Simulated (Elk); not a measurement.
# TiRh: computed DOS

```
CELL_PARAMETERS angstrom
2.94061 0.00000 0.00000
0.00000 2.94061 0.00000
0.00000 0.00000 3.41097
ATOMIC_POSITIONS crystal
Ti 0.50000 0.50000 0.50000
Rh 0.00000 0.00000 0.00000
```

Structure from Materials Project entry mp-2583 (possibly hypothetical), not relaxed further.

Spin polarisation is left out, and whether a magnetic state lies lower isn't shown here.

Theory: DFT, PBE, all-electron APW+lo, Dirac cores, scalar-relativistic bands (Elk 11.2.3 with local patches).

Settings: a Γ-centred 11×11×10 k mesh, Fermi–Dirac smearing of 0.0272 eV, R·Kmax = 8 on the mean sphere radius, lmax = 10, no spin polarisation; no run of a second program bears this one out, and levels, gaps and moments can depend on Elk's basis and start.

Task: Which of the resolved shells contributes most within 0.3 eV of the Fermi level?

Result: Ti d, with 52 % of all states there; Rh d follows with 24 %.

Task: Where is the centre of the filled Rh d states between -15 eV and the top of the filled states?

Result: -3.13 eV from the Fermi level.

Task: Tabulate the density of states.

Result: States per eV and cell, averaged over 0.4 eV, from -5.9 to 3.9 eV, with energies (bin centres) from the Fermi level; empty bins are left out. The partial columns, the largest 3 alone, are parts inside the muffin-tin spheres by angular momentum, or the part between the spheres (interstitial), summed over atoms of an element.
```csv
E (eV),total,Rh d,Ti d,interstitial
-5.8,0.29,0.02,0.00,0.15
-5.4,0.54,0.11,0.02,0.25
-5.0,1.71,0.68,0.13,0.60
-4.7,3.08,1.51,0.27,0.93
-4.3,3.52,1.97,0.35,0.93
-3.9,3.42,2.08,0.35,0.79
-3.5,2.94,1.87,0.30,0.61
-3.1,3.16,2.07,0.35,0.59
-2.7,3.39,2.30,0.36,0.56
-2.3,3.14,2.11,0.33,0.52
-2.0,2.37,1.44,0.27,0.46
-1.6,1.50,0.71,0.25,0.35
-1.2,0.97,0.32,0.23,0.27
-0.8,0.98,0.33,0.27,0.25
-0.4,1.27,0.35,0.50,0.29
0.0,2.33,0.55,1.19,0.44
0.4,3.08,0.77,1.67,0.49
0.7,2.93,0.72,1.62,0.43
1.1,3.42,0.73,2.04,0.48
1.5,2.93,0.51,1.91,0.38
1.9,2.39,0.32,1.74,0.25
2.3,3.01,0.42,2.27,0.24
2.7,2.40,0.37,1.78,0.18
3.1,0.83,0.14,0.54,0.10
3.4,0.56,0.09,0.31,0.09
3.8,0.65,0.08,0.35,0.12
```

Time and hardware: the Elk run behind this (2 atoms in its input) needed 97 s of wall time on one thread (processor not recorded). The command was `OMP_NUM_THREADS=1 elk`.
